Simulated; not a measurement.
A series in volume per atom on La₂O₃

Results calculated with an electronic-structure code, not measured. Periodic Kohn-Sham DFT of a crystal at fixed atoms; pressure and stress are positive in compression; the energy is the free energy less that of spherical unpolarised free atoms; site moments are those in the method's own spheres, positive along +z.

Cell of the first row (space group P321, No. 150):
```
CELL_PARAMETERS angstrom
3.84980 0.00000 0.00000
-1.92490 3.33400 0.00000
0.00000 0.00000 5.99510
ATOMIC_POSITIONS crystal
La 0.33333 0.66667 0.25000
La 0.66667 0.33333 0.75000
O 0.25000 0.25000 0.00000
O 0.75000 0.00000 0.00000
O 0.00000 0.75000 0.00000
```

Settings of every row: method frozen-core PAW; functional PBE; relativity scalar; k mesh 6x6x4; filling fermi-dirac; smearing width 0.02 eV; wave cutoff 420 eV; paw set soft_2.

Atom start moment: 0 on all atoms.

Limits: all rows lie far from zero pressure; no spin-orbit coupling on heavy atoms.

```csv
row,volume per atom (Å³),pressure (GPa)
1,15.39,55.475
2,15.717,50.479
3,16.044,?
4,16.208,43.674
5,16.372,41.578
6,16.536,39.563
7,16.699,37.625
8,17.027,33.971
9,17.354,30.594
```

Question: what pressure should row 3 give?

Worked fit of pressure. Take u = (V_r/V)^(2/3) − 1 with V_r = 16.454 Å³ an atom, which is twice the finite (Eulerian) strain; such expansions in the strain, on which the Birch-Murnaghan equation of state is built, carry the rest volume and the bulk modulus. The shown rows have u = 0.04558, 0.03102, 0.01009, 0.00334, -0.00331, -0.00981, -0.02256, -0.03488. Least squares give pressure = 40.5585 + 303.712 × u + 517.02 × u² GPa; a straight line predicts inner rows, each left out in turn, worse (root mean square 0.27 against 0.0033 GPa). The rows lie off it by -0.001, 0.002, -0.002, -0.001, 0.004, -0.004, 0.001, 0.000. The withheld row has u = 0.01696, so the fit gives 40.5585 + 303.712 × (0.01696) + 517.02 × (0.01696)² = 45.858 GPa.

The calculation gave 45.854 GPa. The fit lies 0.004 GPa (0.016 % of the column's range) above it; its largest miss of a shown row is 0.004 GPa.

Timing: 9 timed runs behind this (inputs of 5 atoms) took 3.1 to 19 s of wall time each (median 3.8 s), on 2 threads of various Arm Neoverse and Intel Xeon processors. Launch command: `dft run input.yaml --threads 2 --pin off --max-ram 6144MiB --backend cpu --events-out ev --progress --plain --runs-dir out`. The hosts were shared with other jobs. The program was a development build.
